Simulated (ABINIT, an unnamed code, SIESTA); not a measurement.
# One calculation of Al2Ru, 3 ways

```xyz
3
Lattice="-1.5604 1.5604 4.2218 1.5604 -1.5604 4.2218 1.5604 1.5604 -4.2218" Properties=species:S:1:pos:R:3 pbc="T T T"
Ru   -0.0149    0.0251    0.0570
Al   -0.0069   -0.0032    2.8770
Al   -0.0482   -0.0072    5.5556
```

The cell comes from a database or a generator and needn't be the stable form of this composition.

Atoms were shifted at random by some hundredths of an Å from the given cell, which wasn't relaxed again for these runs.

Alike in all runs: task single point; functional PBEsol; k mesh 12 × 12 × 12; occupations fermi-dirac, width 0.05 eV; no spin polarisation; no spin-orbit coupling. Pressure is positive in compression and, in plane waves, holds the error of the finite cutoff.

```csv
program and potentials,plane-wave cutoff (eV),notes,band gap (eV),pressure (GPa),largest force (eV/Å)
"unnamed code, all-electron LAPW, scalar-relativistic",-,-,no gap,-0.01,0.602
"SIESTA, files PseudoDojo sr-pbesol-0.4.1-standard, DZP (energy shift 0.003 Ry; two zetas on semicore shells)",-,atomic basis,no gap,1.38,0.663
"ABINIT, PseudoDojo NC SR PBEsol v0.4.1 standard",1143,-,no gap,0.03,0.613
```

Force on atom 1 (Ru), eV/Å:

```tsv
program and potentials	x	y	z
unnamed code, all-electron LAPW, scalar-relativistic	-0.147	-0.275	-0.515
SIESTA, files PseudoDojo sr-pbesol-0.4.1-standard, DZP (energy shift 0.003 Ry; two zetas on semicore shells)	-0.161	-0.302	-0.568
ABINIT, PseudoDojo NC SR PBEsol v0.4.1 standard	-0.149	-0.281	-0.524
```

None finds a gap. The pressure spans -0.01 (unnamed code, all-electron LAPW, scalar-relativistic) to 1.38 GPa (SIESTA, files PseudoDojo sr-pbesol-0.4.1-standard, DZP (energy shift 0.003 Ry; two zetas on semicore shells)), with all-electron results at -0.01. Rows in atomic bases carry the error of their basis and grid, which can be large.

The functional is the same throughout but for its coding, so the spread measures potentials, basis and numerics; runs on potential files found faulty are left out.

Wall time with 3 atoms in the input: PBEsol single point in the unnamed code, 3.8 min on 2 threads of Arm Neoverse V2. The hosts were shared with other jobs. The unnamed code was a development build.
